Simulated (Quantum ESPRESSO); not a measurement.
Write the native input for Quantum ESPRESSO 7.5 that does the following.

- Task: single point
- Functional: PBEsol
- Potentials or basis: SSSP 1.3 efficiency PBE
- Cutoff: 748 eV
- Density cutoff: 5987 eV
- k mesh: 8 × 8 × 8
- Occupations: fermi-dirac, width 0.05 eV
- Spin: collinear spin, ferromagnetic start
- Starting moments: [3.0, 0.0] μB
- Mixing beta: 0.3
- Most SCF iterations: 120
- SCF threshold: 4e-10 Ry

ErAs:

```
CELL_PARAMETERS angstrom
0.00000 2.86600 2.86600
2.86600 0.00000 2.86600
2.86600 2.86600 0.00000
ATOMIC_POSITIONS crystal
Er 0.00000 0.00000 0.00000
As 0.50000 0.50000 0.50000
```

One way to write it, as run:

pw.in

```
&CONTROL
  calculation = 'scf'
  prefix = 'pwscf'
  outdir = './tmp'
  pseudo_dir = './pseudo'
  tprnfor = .true.
  tstress = .true.
  disk_io = 'low'
/
&SYSTEM
  ibrav = 0
  nat = 2
  ntyp = 2
  ecutwfc = 55
  ecutrho = 440
  nbnd = 24
  input_dft = 'pbesol'
  occupations = 'smearing'
  smearing = 'fd'
  degauss = 0.00367493
  nspin = 2
  starting_magnetization(1) = 0.1364
  starting_magnetization(2) = 0
/
&ELECTRONS
  conv_thr = 4d-10
  electron_maxstep = 120
  mixing_beta = 0.3
/
ATOMIC_SPECIES
Er   167.2590 Er.paw.z_22.atompaw.wentzcovitch.v1.2.upf
As    74.9216 As.pbe-n-rrkjus_psl.0.2.UPF
CELL_PARAMETERS angstrom
   0.0000000000    2.8660000000    2.8660000000
   2.8660000000    0.0000000000    2.8660000000
   2.8660000000    2.8660000000    0.0000000000
ATOMIC_POSITIONS crystal
Er     0.0000000000    0.0000000000    0.0000000000
As     0.5000000000    0.5000000000    0.5000000000
K_POINTS automatic
8 8 8 0 0 0
```

pp_density.in

```
&INPUTPP
  prefix = 'pwscf'
  outdir = './tmp'
  filplot = 'density.dat'
  plot_num = 0
/
&PLOT
  nfile = 1
  filepp(1) = 'density.dat'
  iflag = 3
  output_format = 6
  fileout = 'density.cube'
/
```

pp_potential.in

```
&INPUTPP
  prefix = 'pwscf'
  outdir = './tmp'
  filplot = 'potential.dat'
  plot_num = 11
/
&PLOT
  nfile = 1
  filepp(1) = 'potential.dat'
  iflag = 3
  output_format = 6
  fileout = 'potential.cube'
/
```

pp_spin.in

```
&INPUTPP
  prefix = 'pwscf'
  outdir = './tmp'
  filplot = 'spin.dat'
  plot_num = 6
/
&PLOT
  nfile = 1
  filepp(1) = 'spin.dat'
  iflag = 3
  output_format = 6
  fileout = 'spin.cube'
/
```

Potentials or basis: SSSP 1.3 efficiency PBE.

Run with:

```sh
$ OMP_NUM_THREADS=1 mpirun -n 2 pw.x -nk 2 -in pw.in > pw.out
$ OMP_NUM_THREADS=1 mpirun -n 1 pp.x -in pp_density.in > pp_density.out
$ OMP_NUM_THREADS=1 mpirun -n 1 pp.x -in pp_potential.in > pp_potential.out
$ OMP_NUM_THREADS=1 mpirun -n 1 pp.x -in pp_spin.in > pp_spin.out
```

It gave:

| Property | Result |
| --- | --- |
| Pressure | -0.7 GPa |
| Band gap on the k mesh | none (metal or under the smearing width) |
| Net moment | 2.77 μB per cell |
| Absolute moment | 2.77 μB per cell |
| Site moments | Er +2.65; As +0.06 μB |
| Valence electrons inside the program's atomic spheres | Er 19.61; As 3.79 |

Caveat: the potentials were made for another functional, which shifts forces and pressure; the magnetic or orbital state may not be the lowest; spin-orbit coupling is left out, which moves the levels of the heavy elements; without U or exact exchange the f levels are misplaced, which can close gaps and shift moments and volumes.

Wall time 82 s on 2 MPI ranks on Arm Neoverse V2, with other jobs on the host, peak memory 0.68 GiB a rank.
